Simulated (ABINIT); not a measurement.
Crystal: BiBrO.

```
Bi Br O
1.0
     3.91600    0.00000    0.00000
     0.00000    3.91600    0.00000
     0.00000    0.00000    8.07700
Bi Br O
2 2 2
Direct
  0.50000 0.00000 0.84600
  0.00000 0.50000 0.15400
  0.50000 0.00000 0.34700
  0.00000 0.50000 0.65300
  0.50000 0.50000 0.00000
  0.00000 0.00000 0.00000
```

| Quantity | Value |
| --- | --- |
| Program | ABINIT 10.8.3 (patched build) |
| Task | relaxation of cell and atoms |
| Functional | LDA |
| Potentials or basis | JTH PAW LDA v2.0 |
| Cutoff | 816 eV |
| k mesh | 5 × 5 × 3 |
| Occupations | fermi-dirac, width 0.05 eV |
| Spin | no spin polarisation |

At the start: pressure -2.7 GPa; volume 20.64 Å³/atom.

**Question.** How do energy, volume and symmetry change on relaxing?

**Answer.** Over 14 steps the energy falls by 6.5 meV/atom and the volume is 19.77 Å³/atom (-4.2 %); space group P4/nmm (No. 129, to 0.05 Å).

The path:
| step | energy change (eV) | largest force (eV/Å) | pressure (GPa) | volume (Å³) |
| --- | --- | --- | --- | --- |
| 1 | 0.0000 | 0.1958 | -2.74 | 123.86 |
| 2 | -0.0162 | 0.1617 | -1.96 | 122.83 |
| 3 | -0.0337 | 0.2375 | 0.05 | 120.25 |
| 4 | -0.0347 | 0.1980 | 0.05 | 120.17 |
| 5 | -0.0372 | 0.0073 | -0.02 | 119.85 |
| 6 | -0.0373 | 0.0090 | -0.03 | 119.84 |
| 7 | -0.0381 | 0.0409 | -0.01 | 119.44 |
| 8 | -0.0381 | 0.0369 | -0.03 | 119.46 |
| 9 | -0.0383 | 0.0266 | -0.04 | 119.46 |
| 10 | -0.0385 | 0.0399 | -0.05 | 119.37 |
| 11 | -0.0387 | 0.0430 | -0.04 | 119.10 |
| 12 | -0.0389 | 0.0257 | -0.03 | 118.79 |
| 13 | -0.0390 | 0.0060 | 0.00 | 118.60 |
| 14 | -0.0390 | 0.0007 | 0.00 | 118.61 |

Final structure:
```
CELL_PARAMETERS angstrom
3.87962 0.00000 0.00000
0.00000 3.87962 0.00000
0.00000 0.00000 7.88043
ATOMIC_POSITIONS crystal
Bi 0.50000 0.00000 0.84244
Bi 0.00000 0.50000 0.15756
Br 0.50000 0.00000 0.34844
Br 0.00000 0.50000 0.65156
O 0.50000 0.50000 0.00000
O 0.00000 0.00000 0.00000
```

A run of the LDA cell relaxation behind this (6 atoms in its input) needed 8.5 min of wall time on 4 MPI ranks of Arm Neoverse V2. The command was `mpirun --bind-to none -np 4 abinit run.abi > log 2>&1`. The host was shared with other jobs, which can slow a run.
